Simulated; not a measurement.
The geometry is COD entry 9009165, unchecked; take it as a test cell.

Below is the log of a run of the program.

```
Engine: dft
Pseudopotentials: kind: paw
Pseudopotential: Ca, paw, valence charge 10, recommended cutoff 420 eV (normal)
Pseudopotential: H, paw, valence charge 1, recommended cutoff 420 eV (normal)
Pseudopotential: Cl, paw, valence charge 7, recommended cutoff 420 eV (normal)
Functional definition: PBE
  parameter kappa = 0.804
  parameter beta = 0.06672455060314922
  exchange = pbe_x(kappa = kappa, mu = beta*pi^2/3)
  correlation = pbe_c(beta = beta)
Crystal: 6 atoms, lattice volume = 101.750 Å³
Basis set: ecut = 420 eV, 1999 PW (Γ), exchange–correlation on 54×54×96 points (8 copies of the dense FFT grid, shifted against one another)
Bands: 24, of which v1, the nominal top of the filled ones, is band 18 counted from 1 (17 counted from 0)
Symmetry: 16 space group operations
Space group: P4/nmm (ITA 129), of the structure as read, at distance tolerance 4.7e-5 Å
k-points: 30 of 196
Non-local potential: Ca, projectors of the file, l = 0: 3, l = 1: 2, l = 2: 2
Non-local potential: H, projectors of the file, l = 0: 2, l = 1: 1
Non-local potential: Cl, projectors of the file, l = 0: 2, l = 1: 2, l = 2: 2
PAW form: soft (Blöchl's): semilocal exchange-correlation on the pseudo side does not see the compensation charge
PAW one-centre angular grid: Ca, 110 points (default); XC on 64 Gauss nodes
PAW one-centre angular grid: H, 110 points (default); XC on 64 Gauss nodes
PAW one-centre angular grid: Cl, 110 points (default); XC on 64 Gauss nodes
Initial density: superposition of atomic densities (neutral atoms: chi_scale 0, normalization atom), corrected by the library's trained network
Initial wavefunctions: pseudopotential atomic-orbital guess
Functional: x = pbe(κ = 0.804, μ = 0.2195149727645171), c = pbe(β = 0.06672455060314922)
SCF iter   1: F=—  HF=-5833.015206 eV  |F-HF|=—  |Δ(HF+E_count)|=         —  Δρ=1.26e-3  dr2=1.06e-3  ethr=1.77e-3  ⟨swp⟩=8.9  Hψ=4182  notcnv=0
preconditioner: auto → none  [insulator: Δε(μ)=4.338 eV  Ē_g=15.840 eV  σ=0.020 eV  W_gap=1.00  n_scr=16 (ndim 8)  ℏωp=20.8 eV  f_vac=0.012  D(μ)=0.00/eV (n_scr^D=0)  ε∞_Penn≈2.7]
SCF iter   2: F=—  HF=-5833.016169 eV  |F-HF|=—  |Δ(HF+E_count)|=   9.63e-4  Δρ=6.56e-4  dr2=5.05e-4  ethr=2.93e-6  ⟨swp⟩=2.2  Hψ=1596  notcnv=0  defer=47
SCF iter   3: F=—  HF=-5833.016323 eV  |F-HF|=—  |Δ(HF+E_count)|=   1.54e-4  Δρ=3.61e-4  dr2=1.29e-4  ethr=1.40e-6  ⟨swp⟩=2.2  Hψ=1175  notcnv=0  defer=47
SCF iter   4: F=—  HF=-5833.016364 eV  |F-HF|=—  |Δ(HF+E_count)|=   4.13e-5  Δρ=1.54e-4  dr2=9.87e-6  ethr=3.59e-7  ⟨swp⟩=2.0  Hψ=917  notcnv=0  defer=47
SCF iter   5: F=—  HF=-5833.016419 eV  |F-HF|=—  |Δ(HF+E_count)|=   5.53e-5  Δρ=3.66e-5  dr2=2.52e-6  ethr=2.74e-8  ⟨swp⟩=2.0  Hψ=1153  notcnv=0  defer=47
SCF iter   6: F=-5833.016420 eV  HF=-5833.016420 eV  |F-HF|=6.15e-8  |Δ(HF+E_count)|=   3.75e-7  Δρ=8.70e-6  dr2=3.45e-8  ethr=2.78e-10  ⟨swp⟩=11.2  Hψ=5058  notcnv=0
SCF 1 converged in 6 iterations: F = -5833.016420 eV  dr2 = 3.45e-8
  greatest PAW one-centre occupation: 0.995 electrons in one spin orbital (limit 2), on the Ca atom at site 1 (counted from 0), in its partial waves of l = 0
NSCF: frozen V_eff on 113 k-points
SCF converged after 6 iterations
Free energy (F): -5833.016420 eV
Harris-Foulkes:  -5833.016420 eV  (|F-HF|=6.15e-8)
Internal energy: -5833.016420 eV  (E = F + TS)
E sigma→0 (E₀):  -5833.016420 eV
Fermi energy:    6.998108 eV
--- Per-component energies (eV) ---
  E_band       = -310.639331
  E_kinetic    = 912.778937
  E_local      = -2056.978044  (includes V_loc(G=0)·N_el)
  E_nonlocal   = 187.011576
  E_hartree    = 693.190980
  E_xc         = -511.168597
  E_vxc        = -615.608406  (∫ρ·V_xc dr)
  E_paw        = -3036.460859  (= ΣΔE_a)
  E_vpaw       = -124.225188  (= ΣTr[D̂ρ^β])
  E_aug_tail   = -0.002450  (compensation charges beyond the density's cutoff)
  E_ewald      = -2021.387961
  E_smearing   = -0.000000  (= −TS)
  E_closure    = 0.000000  (closes the sum)
  Σ components = -5833.016420   (vs F -5833.016420, Δ=0.00e0)
--- Forces (eV/Å), atoms counted from 1 ---
  atom   1  Ca     0.00000000     0.00000000     1.14481792
  atom   2  Ca    -0.00000000     0.00000000    -1.14481792
  atom   3  H     -0.00000000     0.00000000     0.00000000
  atom   4  H      0.00000000     0.00000000    -0.00000000
  atom   5  Cl     0.00000000     0.00000000    -0.42472834
  atom   6  Cl    -0.00000000     0.00000000     0.42472834
  max |Σ_I F_I| component: 2.22e-16 eV/Å
--- Stress (GPa, compression-positive) ---
        3.113727       0.000000       0.000000
        0.000000       3.113727      -0.000000
        0.000000      -0.000000       5.820280
  P = ⅓ Tr σ = 4.0159 GPa (40.159 kbar)
--- PAW observables at the nuclei: V_zz in 10²¹ V/m², potentials from the cell's mean, atoms counted from 1 ---
  atom   1  Ca V_zz =    +2.530249   η = 0.0000   by run symmetry: allowed
            electrostatic potential = -2212.865401 V   contact ρ = 41253.424949 e/Å³
  atom   2  Ca V_zz =    +2.530249   η = 0.0000   by run symmetry: allowed
            electrostatic potential = -2212.865401 V   contact ρ = 41253.424949 e/Å³
  atom   3  H  V_zz =    -0.165916   η = 0.0000   by run symmetry: allowed
            electrostatic potential = -43.023197 V   contact ρ = 3.082916 e/Å³
  atom   4  H  V_zz =    -0.165916   η = 0.0000   by run symmetry: allowed
            electrostatic potential = -43.023197 V   contact ρ = 3.082916 e/Å³
  atom   5  Cl V_zz =    -1.322271   η = 0.0000   by run symmetry: allowed
            electrostatic potential = -1775.152188 V   contact ρ = 24094.214836 e/Å³
  atom   6  Cl V_zz =    -1.322271   η = 0.0000   by run symmetry: allowed
            electrostatic potential = -1775.152188 V   contact ρ = 24094.214836 e/Å³
--- Band table (eV; the first three rows and the last of 30) ---
  k-point 0: bands = ["-34.0222", "-33.9574", "-15.1978", "-15.0530", "-15.0530", "-15.0122", "-14.8937", "-14.8937", "-9.3738", "-9.0618", "0.5135", "2.7379", "2.8520", "2.8520", "3.1242", "3.1242", "3.4572", "3.9184", "9.3385", "9.7856", "9.7856", "9.9453", "10.5029", "10.6361"]
  k-point 1: bands = ["-34.0222", "-33.9574", "-15.1962", "-15.0529", "-15.0529", "-15.0152", "-14.8938", "-14.8938", "-9.3350", "-9.0963", "0.6161", "2.2040", "2.8259", "2.8259", "3.1503", "3.1503", "3.4607", "4.4473", "9.2494", "9.8132", "9.8132", "9.8983", "10.4694", "10.5132"]
  k-point 2: bands = ["-34.0221", "-33.9575", "-15.1945", "-15.0527", "-15.0527", "-15.0183", "-14.8939", "-14.8939", "-9.2777", "-9.1494", "0.7682", "1.7780", "2.8035", "2.8035", "3.1726", "3.1726", "3.4643", "4.8278", "9.1684", "9.6468", "9.8416", "9.8416", "10.5238", "10.9952"]
  k-point 29: bands = ["-33.9773", "-33.9741", "-15.2286", "-15.2195", "-15.0776", "-15.0575", "-14.9466", "-14.9423", "-8.9912", "-8.9834", "1.6559", "1.7285", "1.8107", "1.9859", "2.4957", "2.5139", "3.8356", "3.8687", "10.1914", "10.2498", "11.2459", "11.3110", "11.7176", "11.8182"]
--- Löwdin populations: 6 sites ---
  site symbol       q [e]
     0     Ca      8.3540
     1     Ca      8.3540
     2      H      1.6942
     3      H      1.6942
     4     Cl      7.6914
     5     Cl      7.6914
  spilling = 0.014472 (of n_electrons = 36.000000)
--- Bader charges: 6 sites ---
  site symbol  charge [e]  shift [e]
     0     Ca      1.4742     0.0000
     1     Ca      1.4742     0.0000
     2      H     -0.6712     0.0000
     3      H     -0.6712     0.0000
     4     Cl     -0.8030     0.0000
     5     Cl     -0.8030     0.0000
  estimated error of the sums over rays = 2.2e-4 e
```

The cell and starting positions:

```
CELL_PARAMETERS angstrom
3.85100 0.00000 0.00000
0.00000 3.85100 0.00000
0.00000 0.00000 6.86100
ATOMIC_POSITIONS crystal
Ca 0.00000 0.50000 0.14600
Ca 0.50000 0.00000 0.85400
H 0.00000 0.00000 0.00000
H 0.50000 0.50000 0.00000
Cl 0.00000 0.50000 0.69500
Cl 0.50000 0.00000 0.30500
```

Parts of the input that the log doesn't repeat:

```yaml
  band_path:
    path:
      - [0.0, 0.0, 0.0]
      - [0.0, 0.5, 0.0]
      - [0.5, 0.5, 0.0]
      - [0.0, 0.0, 0.0]
      - [0.0, 0.0, 0.5]
      - [0.0, 0.5, 0.5]
      - [0.5, 0.5, 0.5]
      - [0.0, 0.0, 0.5]
      - [0.0, 0.5, 0.0]
    npoints: 14
output:
  forces: true
  stress: true
  eigenvalues: true
  efg: { contact_densities: true }
  populations: true
  bader: true
  dos: { projected: true, de: 0.2, e_range: [-14, 8] }
  write_density: true
  write_potential: true
  elf: true
  volumetric_format: npy
```

(1) Write the input that produced this log.

Answers

(1) 
```yaml
crystal:
  lattice:
    - [3.851, 0.0, 0.0]
    - [0.0, 3.851, 0.0]
    - [0.0, 0.0, 6.861]
  atoms:
    - { symbol: Ca, position: [0.0, 0.5, 0.146] }
    - { symbol: Ca, position: [0.5, 0.0, 0.854] }
    - { symbol: H, position: [0.0, 0.0, 0.0] }
    - { symbol: H, position: [0.5, 0.5, 0.0] }
    - { symbol: Cl, position: [0.0, 0.5, 0.695] }
    - { symbol: Cl, position: [0.5, 0.0, 0.305] }
kpoints:
  mp_grid: { grid: [7, 7, 4] }
  band_path:
    path:
      - [0.0, 0.0, 0.0]
      - [0.0, 0.5, 0.0]
      - [0.5, 0.5, 0.0]
      - [0.0, 0.0, 0.0]
      - [0.0, 0.0, 0.5]
      - [0.0, 0.5, 0.5]
      - [0.5, 0.5, 0.5]
      - [0.0, 0.0, 0.5]
      - [0.0, 0.5, 0.0]
    npoints: 14
scf:
  occupations: { method: fermi_dirac, width: 0.02 }
hamiltonian:
  xc: pbe
  pseudopotentials: { kind: paw }
output:
  forces: true
  stress: true
  eigenvalues: true
  efg: { contact_densities: true }
  populations: true
  bader: true
  dos: { projected: true, de: 0.2, e_range: [-14, 8] }
  write_density: true
  write_potential: true
  elf: true
  volumetric_format: npy
```
This is the input that was run; digits and keys that the log doesn't show could differ in an equivalent one.

Time and hardware: the run behind this (6 atoms in its input) took 18 s on 2 threads of Arm Neoverse V1. The command was `dft run input.yaml --threads 2 --pin off --max-ram 6144MiB --backend cpu --events-out ev --progress --plain --runs-dir out`. The host was shared, so the time is rough. The program was a development build.
